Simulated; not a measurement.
## TiPd: equation of state with PBEsol

The system is TiPd.

```
CELL_PARAMETERS angstrom
3.18000 0.00000 0.00000
0.00000 3.18000 0.00000
0.00000 0.00000 3.18000
ATOMIC_POSITIONS crystal
Pd 0.00000 0.00000 0.00000
Ti 0.50000 0.50000 0.50000
```

```
Program             : unnamed code
Task                : equation of state
Functional          : PBEsol
Potentials or basis : built-in PAW
Cutoff              : 420 eV
Density cutoff      : 1680 eV
k mesh              : 8 × 8 × 8
Occupations         : fermi-dirac, width 0.05 eV
Spin                : no spin polarisation
```

```yaml
Equilibrium_volume: 15.38 Å³/atom
Bulk_modulus: 171 GPa
Pressure_derivative_of_the_bulk_modulus: 4.6
```

Energy against volume, from the lowest point:
| volume (Å³/atom) | energy (meV/atom) |
| --- | --- |
| 15.114 | 2.41 |
| 15.436 | 0.00 |
| 15.757 | 4.61 |
| 16.079 | 15.47 |
| 16.400 | 31.89 |
| 16.722 | 53.25 |
| 17.043 | 79.01 |

All runs of the series together: 26 s on 2 threads of Intel(R) Xeon(R) Processor @ 2.50GHz (Skylake/Cascade Lake), on a shared host.
